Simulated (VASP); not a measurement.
Crystal: SrNbO3.

```
Sr Nb O
1.0
     4.06969    0.00000    0.00000
     0.00000    4.06969    0.00000
     0.00000    0.00000    4.06969
Sr Nb O
1 1 3
Direct
  0.50000 0.50000 0.50000
  0.00000 0.00000 0.00000
  0.00000 0.50000 0.00000
  0.00000 0.00000 0.50000
  0.50000 0.00000 0.00000
```

The cell comes from a database or a generator and needn't be the stable form of this composition.

* Program: VASP 6.6.1
* Task: relaxation of cell and atoms
* Functional: r2SCAN
* Potentials or basis: VASP PAW PBE potentials, release 64 (Sr_sv, Nb_sv, O)
* Cutoff: 600 eV
* k mesh: 10 × 10 × 10
* Occupations: methfessel-paxton, width 0.1 eV
* Spin: no spin polarisation

At the start: pressure -4.4 GPa; volume 13.48 Å³/atom.

**Question.** Where does the relaxation end?

**Answer.** Over 3 steps the energy falls by 4.5 meV/atom and the volume is 13.16 Å³/atom (-2.4 %); space group Pm-3m (No. 221, to 0.05 Å).

The path:
| step | energy change (eV) | largest force (eV/Å) | pressure (GPa) | volume (Å³) |
| --- | --- | --- | --- | --- |
| 1 | 0.0000 | 0.0000 | -4.38 | 67.40 |
| 2 | 0.0118 | 0.0000 | 5.93 | 63.88 |
| 3 | -0.0226 | 0.0000 | -0.07 | 65.79 |

Final structure:
```xyz
5
Lattice="4.0370 0.0000 0.0000 0.0000 4.0370 0.0000 0.0000 0.0000 4.0370" Properties=species:S:1:pos:R:3 pbc="T T T"
Sr    2.0185    2.0185    2.0185
Nb    0.0000    0.0000    0.0000
O     0.0000    2.0185    0.0000
O     0.0000    0.0000    2.0185
O     2.0185    0.0000    0.0000
```

Caveat: the PAW data sets were made with another functional, which shifts forces and pressure a little; an odd number of electrons without spin polarisation forces a metal; a magnetic or distorted state may lie lower.

Timing: the r2SCAN cell relaxation behind this (5 atoms in its input) took 9.1 min of wall time on 2 MPI ranks of AMD EPYC 9R45 (Zen 5). Command: `mpirun -np 2 vasp_std > vasp.out`. The host was shared with other jobs.
